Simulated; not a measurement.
## Collinear states of Mg₃Ti

The calculation used DFT PBE, scalar-relativistic, plane waves, PAW.

```
Mg Ti
1.0
    -1.53482    5.09108    2.71122
     1.53482   -5.09108    2.71122
     1.53482    5.09108   -2.71122
Mg Ti
3 1
Direct
  0.83258 0.33258 0.50000
  0.75001 0.00038 0.74963
  0.25075 0.00038 0.25037
  0.33333 0.33333 0.00000
```

The plane-wave cutoff is 420 eV. The Γ-centred k-mesh is 16×16×16. The occupation rule is Gaussian smearing, 0.1 eV. The list of starting moments (μB, in atom order) is 0 0 0 1 and the check for lower electronic states after the SCF is off.

All runs keep this geometry, which isn't relaxed for the lowest state (largest force there 0.074 eV/Å, pressure 0.0 GPa) and needn't be a stable compound; relaxing each order can shift differences of a few meV. The large starts are 0 0 0 2.5 μB. Site moments are spin moments in atom-centred spheres that scale with the neighbour distance. The states are those that the runs reached from these starts; a lower one can exist. No antiferromagnetic start is among these.

**Question.** Starts tried: no spin; ferromagnetic; large parallel starting moments. Which state comes out lowest, and what are the moments?

**Answer.** The lowest state is ferromagnetic, reached from the start “ferromagnetic” and the start “large parallel starting moments”, with site moments (μB) Ti +1.26.

```csv
start,ends,energy above lowest (meV/atom),site moments (μB),gap on mesh (eV),P (GPa)
no spin,non-magnetic,30.1,none over 0.05,metal,-0.6
ferromagnetic,ferromagnetic,0.00,Ti +1.26,metal,0.0
large parallel starting moments,ferromagnetic,0.00,Ti +1.26,metal,0.0
```

Cost: 3 runs of about 15 core-minutes in all, on Arm Neoverse V1 (shared hosts).